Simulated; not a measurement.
## KNaSiF₆: gradients before and after relaxing the atoms

Start: a COD entry.

Space group Pnma (No. 62); a = 9.3246, b = 5.4992, c = 9.7892 Å.

```
site  Wyckoff  site symmetry       x       y       z
   K       4c            .m.  0.5136  0.2500  0.1798
  Na       4c            .m.  0.3718  0.2500  0.5596
  Si       4c            .m.  0.2290  0.2500  0.9206
 F13       8d              1  0.3274  0.4660  0.9941
 F21       8d              1  0.1254  0.0367  0.8548
 F29       4c            .m.  0.1244  0.2500  0.0601
 F33       4c            .m.  0.3313  0.2500  0.7843
```

One atom of each set is listed.

Method: Kohn–Sham DFT, PBE, plane waves and PAW, scalar-relativistic, 420 eV cutoff, Γ-centred 3×5×3 k-points, Fermi–Dirac smearing 0.02 eV.

The largest force at the start is 1.8 eV/Å. Relaxing the ions at fixed cell moves them by 0.178 Å at most (atom 34, F) and 0.108 Å rms.

```
site  moved (Å)                          first shell before    first shell after  V_zz before (10²¹ V/m²)  η before
   K      0.075                          9 F at 2.66–3.13 Å   9 F at 2.67–3.02 Å                    -1.37      0.44
  Na      0.068                         10 F at 2.23–2.77 Å  10 F at 2.32–2.87 Å                    -0.68      0.19
  Si      0.019                          6 F at 1.64–1.68 Å   6 F at 1.70–1.74 Å                    -0.20      0.92
 F13      0.098                              1 Si at 1.66 Å       1 Si at 1.72 Å                    10.31      0.08
 F21      0.111                              1 Si at 1.65 Å       1 Si at 1.70 Å                    10.44      0.01
 F29      0.138                              1 Si at 1.68 Å       1 Si at 1.74 Å                    10.17      0.07
 F33      0.178  1 Si at 1.64 Å, 1 Na at 2.23 Å, angle 154°       1 Si at 1.71 Å                    11.15      0.06
```

(1) What are V_zz and η after the relaxation?

Answers

(1) 

```tsv
site	V_zz after	η after	change of V_zz
K	-1.14	0.75	+0.23
Na	-0.51	0.70	+0.17
Si	0.45	0.52	–
F13	11.31	0.09	+1.00
F21	11.69	0.01	+1.25
F29	10.94	0.05	+0.77
F33	12.14	0.06	+0.99
```

The largest change of V_zz along a kept axis is on F21, from 10.44 to 11.69. The whole tensor moves most on F33, by 1.96 along its most changed direction. In per cent, |V_zz| changes by -17 on K, -25 on Na, +8 to +12 on F (all sites that start above 0.5). Where |V_zz| stays above 0.1 and the axes keep their order, η moves most on Na, from 0.19 to 0.70. On Si the largest principal value lies along another axis in the second run, so the two V_zz can't be compared directly.

Timing: of two timed runs behind this (inputs of 36 atoms), the shorter took 2.2 min of wall time and the longer 8.8 min, on one thread of Arm Neoverse V1. Launch command: `dft run input.yaml --threads 1 --pin off --max-ram 3072MiB --backend cpu --events-out ev --progress --plain --runs-dir out`. The hosts were shared, so the times are rough. The program was a development build.
